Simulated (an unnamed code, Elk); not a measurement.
**ZrN: a sweep of one setting**

```yaml
crystal:
  lattice:
    - [0.00000, 2.28423, 2.28423]
    - [2.28423, 0.00000, 2.28423]
    - [2.28423, 2.28423, 0.00000]
  atoms:
    - { symbol: Zr, position: [0.00000, 0.00000, 0.00000] }
    - { symbol: N, position: [0.50000, 0.50000, 0.50000] }
```

Atoms are numbered in the order listed.

Conventional cell: a = 4.568 Å, b = 4.568 Å, c = 4.568 Å, α = 90.00°, β = 90.00°, γ = 90.00°. Zr (atom 1) has 6 N at 2.28 Å as nearest neighbours. N (atom 2) has 6 Zr at 2.28 Å as nearest neighbours.

The cell is COD entry 4303945, as deposited and not checked against the literature; nothing was relaxed.

Spin polarisation is left out, and whether a magnetic state lies lower isn't shown here.

Sphere radii of the base run: Zr 2.34, N 1.62 bohr.

These are results of Elk 11.2.3 with local patches, DFT, PBE, all-electron APW+lo, Dirac cores, scalar-relativistic bands, not measurements.

Numerical set-up: a Γ-centred 10×10×10 k mesh, Fermi–Dirac smearing of 0.0136 eV, R·Kmax = 8 on the mean sphere radius, lmax = 10, no spin polarisation; the unnamed code's LAPW agrees with Elk's plain run of this crystal in finding no gap (where the two part, Elk's levels and gaps are left out). One setting is then changed at a time.

```
      relativity and nucleus  free energy less the base's (meV/atom)  Zr1 1s below the Fermi level (eV)  charge in the sphere of Zr1 (e)  loops  basis size at Γ
             as above (base)                                     0.0                           17812.18                           37.434     18              190
  speed of light scaled by 2                                  603348                           17511.15                           37.450     19              190
  speed of light scaled by 5                                  765602                           17430.32                           37.455     21              190
speed of light scaled by 1.5                                  450585                           17587.30                           37.446     19              190
```

Wall time with 2 atoms in the input: unnamed code, 12 s, on one thread of Arm Neoverse N1 (where recorded). Some hosts were shared, and the unnamed code was a development build.
